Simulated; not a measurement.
## Clamped-ion strain scan in SnS₂

Computed with DFT LDA, scalar-relativistic, plane waves, PAW. The runs took a 420 eV cutoff, a Γ-centred 9×9×6 mesh and Gaussian smearing (0.05 eV). No spin polarisation. Energies are free energies at this smearing, counted from the undisturbed cell; pressure is positive in compression.

The undisturbed cell (as given, not relaxed at this level; it stands at 3.5 GPa):

```xyz
3
Lattice="3.5983 0.0000 0.0000 -1.7992 3.1162 0.0000 0.0000 0.0000 5.4940" Properties=species:S:1:pos:R:3 pbc="T T T"
Sn    0.0000    0.0000    0.0000
S     1.7992    1.0387    1.4499
S     0.0000    2.0775    4.0441
```

The cell holds layers and no dispersion correction was added, so their binding is poorly described.

The cell is strained by ε times the Voigt pattern (1, -1, 0, 0, 0, 0) (xx, yy, zz, yz, xz, xy; engineering shear) with fractional coordinates fixed.

| ε | ΔE (meV/atom) |
| --- | --- |
| -0.0200 | 5.8 |
| -0.0150 | 3.3 |
| -0.0100 | 1.4 |
| -0.0050 | 0.4 |
| 0.0000 | 0.0 |
| 0.0050 | 0.4 |
| 0.0100 | 1.4 |
| 0.0150 | 3.1 |
| 0.0175 | 4.2 |
| 0.0200 | 5.5 |

**Question.** Predict the pressure (GPa) at each point.

**Answer.**
```
      ε  pressure (GPa)
-0.0200             3.6
-0.0150             3.6
-0.0100             3.5
-0.0050             3.5
 0.0000             3.5
 0.0050             3.5
 0.0100             3.5
 0.0150             3.6
 0.0175             3.6
 0.0200             3.6
```

Cost: 10 of the runs behind this (LDA single point; inputs of 3 atoms) took 5.2 to 12 s of wall time each (median 11 s), on one thread (processor not recorded). Launch command: `dft run input.yaml --threads 1 --pin off --max-ram 1228MiB --backend cpu --events-out ev --progress --plain --runs-dir out`. The program was a development build.
